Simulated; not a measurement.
# LaMgNi4

Computed with an electronic-structure code (plane waves, PAW, 420 eV cutoff): PBE, scalar-relativistic, collinear spin, 8×8×8 k-mesh, Gaussian smearing of 0.05 eV; PAW files: the program's generated set soft_2.

```
La Mg Ni
1.0
     0.00000    3.57296    3.57296
     3.57296    0.00000    3.57296
     3.57296    3.57296    0.00000
La Mg Ni
1 1 4
Direct
  0.00000 0.00000 0.00000
  0.75000 0.75000 0.75000
  0.37673 0.86980 0.37673
  0.37673 0.37673 0.37673
  0.37673 0.37673 0.86980
  0.86980 0.37673 0.37673
```

The chain of runs began from a structure of the Materials Project database, expanded in volume; all values here are this work's own. Such entries can be computed or ordered models and not known phases.

Magnetic state: ferromagnetic, site spin moments Ni 0.12 μB.

The cell is relaxed to zero pressure at this level.

Path: Γ–X–U | K–Γ–L–W–X, with Γ = (0.000, 0.000, 0.000), X = (-0.500, -0.500, 0.000), U = (-0.375, -0.375, 0.250), K = (-0.375, 0.000, 0.375), L = (0.000, 0.000, 0.500), W = (-0.500, -0.250, 0.250) in reciprocal vectors of the calculation's cell.

Question: Is it a metal or an insulator, and if it has a gap, where are the band edges on this path?

Answer: A metal: bands cross the Fermi level.

Bands as a text map, energy in eV from the Fermi level (dashes), each leg drawn with the same width, + spin up, o spin down, # both:
```
  4.86 |##  #               ########        #           
  4.57 |  ##             ### #     ##      #            
  4.29 |    #           #   #       #############o      
  4.00 |     #        ##  ##         +#######    +#     
  3.71 |   #  ############ ##                ###########
  3.43 |################################################
  3.14 |################################################
  2.86 | ###  ############ #### +###    +##o############
  2.57 |     #     #####  #               o+  o#####o   
  2.29 |   ###    #     #o            ########+     +o  
  2.00 |    #   o#       +##        ##               +  
  1.71 |  ##  ###ooo       ##      #         ###########
  1.43 |     #++#+++####o # +     #        ##         #+
  1.14 | ## #    #o     +# # #   #      o##          #  
  0.86 | # #      +#o     # # #      ####+##        #   
  0.57 |# #         +####  #o############   #     o#    
  0.29 |o#                  +##oo###ooooo#   ##oo#+     
  0.00 |###-------ooo###oooo#+###+++++++++##########o---
 -0.29 | ###o#####+++ooo####o#   #o       ++#ooooo  +###
 -0.57 |oo####################oooo######################
 -0.86 |######+++++#################################++++
 -1.14 |  ###################+    +###ooooo#############
 -1.43 |   ###########oo####       +#o++################
 -1.71 |    ###############         o###################
 -2.00 | ooo################ooo  oo#+++#################
 -2.29 |###++++##########++#############################
 -2.57 | +##################++    ++#########+##########
 -2.86 |    #+           ###        ##oooo########+     
        Γ      X      UK       Γ       L       W       X
```

These numbers lack spin–orbit coupling. The run wasn't fully tested for a lower electronic state. So small a moment in a metal hangs on mesh and smearing, and semilocal functionals can overstate it, so the real crystal may have none. Site moments are of spin, integrated over atomic spheres.

Timing: the run behind this (6 atoms in its input, 2 SCF iterations) took 2.1 min on 4 threads of Arm Neoverse N1, with a peak memory of 1.1 GiB. Launch command: `dft run input.yaml --threads 4 --pin off --max-ram 7168MiB --backend cpu --events-out ev --progress --plain --runs-dir out`. The host was shared, so the time is rough. The program was a development build.
